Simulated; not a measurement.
Geometry optimisation: input, command and trajectory.

```yaml
crystal:
  lattice:
    - [3.5113200271, -1.7799393496, -0.0056889337]
    - [3.5113200271, 1.7799393496, -0.0056889337]
    - [-0.6913766652, 0.0, 6.3635123004]
  atoms:
    - { symbol: Cr, position: [0.0, 0.0, 0.0], spin: 3.79 }
    - { symbol: Br, position: [0.6528693576, 0.6528693576, 0.230470655] }
    - { symbol: Br, position: [0.3471306424, 0.3471306424, 0.769529345] }
basis:
  ecutwfc: 420
kpoints:
  mp_grid: { grid: [12, 12, 6] }
hamiltonian:
  xc: pbesol
scf:
  occupations: { method: gaussian, width: 0.02 }
output:
  forces: true
  stress: true
  eigenvalues: true
  populations: true
magnetization:
  spin_polarized: true
relax:
  adjacent_minimum: "off"
  f_tol: 0.01
  max_steps: 30
  cell: { stress_tol: 0.1, fix: [volume] }
```

```bash
dft run input.yaml --threads 1 --pin off --max-ram 2560MiB --backend cpu --events-out ev --progress --plain --runs-dir out
```

Computed with DFT PBEsol, scalar-relativistic, plane waves, PAW.

The volume is held at 0.97 times that of the relaxed cell.

Of 5 frames 4 are shown, positions in Å and forces in eV/Å; the SCF threshold varies from step to step. Steps run on the plane waves of an earlier cell, with a Pulay correction in the pressure. The basis is chosen afresh for the last frame, the zero of the energies, and at times for earlier ones too; energy and pressure step there, also at an unchanged geometry.

```xyz
3
Lattice="3.5113 -1.7799 -0.0057 3.5113 1.7799 -0.0057 -0.6914 0.0000 6.3635" Properties=species:S:1:pos:R:3:forces:R:3 pbc="T T T" step=1 free_energy_over_end_meV_per_atom=3.09 pressure_GPa=1.47
Cr    0.0000    0.0000    0.0000    0.0000    0.0000    0.0000
Br    4.4255    0.0000    1.4592    0.0885    0.0000    0.2272
Br    1.9057    0.0000    4.8930   -0.0885    0.0000   -0.2272
3
Lattice="3.5237 -1.7852 -0.0134 3.5237 1.7852 -0.0134 -0.7078 0.0000 6.3238" Properties=species:S:1:pos:R:3:forces:R:3 pbc="T T T" step=2 free_energy_over_end_meV_per_atom=0.59 pressure_GPa=0.16
Cr    0.0000    0.0000    0.0000    0.0000    0.0000    0.0000
Br    4.4345    0.0000    1.4881   -0.0033    0.0000   -0.0645
Br    1.9051    0.0000    4.8090    0.0033    0.0000    0.0645
3
Lattice="3.5173 -1.7925 -0.0075 3.5173 1.7925 -0.0075 -0.6958 0.0000 6.3086" Properties=species:S:1:pos:R:3:forces:R:3 pbc="T T T" step=3 free_energy_over_end_meV_per_atom=0.09 pressure_GPa=0.31
Cr    0.0000    0.0000    0.0000    0.0000    0.0000    0.0000
Br    4.4295    0.0000    1.4814    0.0109    0.0000   -0.0035
Br    1.9092    0.0000    4.8123   -0.0109    0.0000    0.0035
3
Lattice="3.5168 -1.7964 -0.0020 3.5168 1.7964 -0.0020 -0.6859 0.0000 6.2946" Properties=species:S:1:pos:R:3:forces:R:3 pbc="T T T" step=5 free_energy_over_end_meV_per_atom=0.00 pressure_GPa=0.29
Cr    0.0000    0.0000    0.0000    0.0000    0.0000    0.0000
Br    4.4321    0.0000    1.4826    0.0073    0.0000    0.0059
Br    1.9156    0.0000    4.8081   -0.0073    0.0000   -0.0059
```

Time: 8.4 min on 1 thread of AMD EPYC (Zen 3), on a shared host, peak memory 0.84 GiB.

The cell holds one magnetic atom, so it can only be ferromagnetic; an antiferromagnetic order may lie lower. The cell holds layers, and where no dispersion correction was added their binding is poorly described.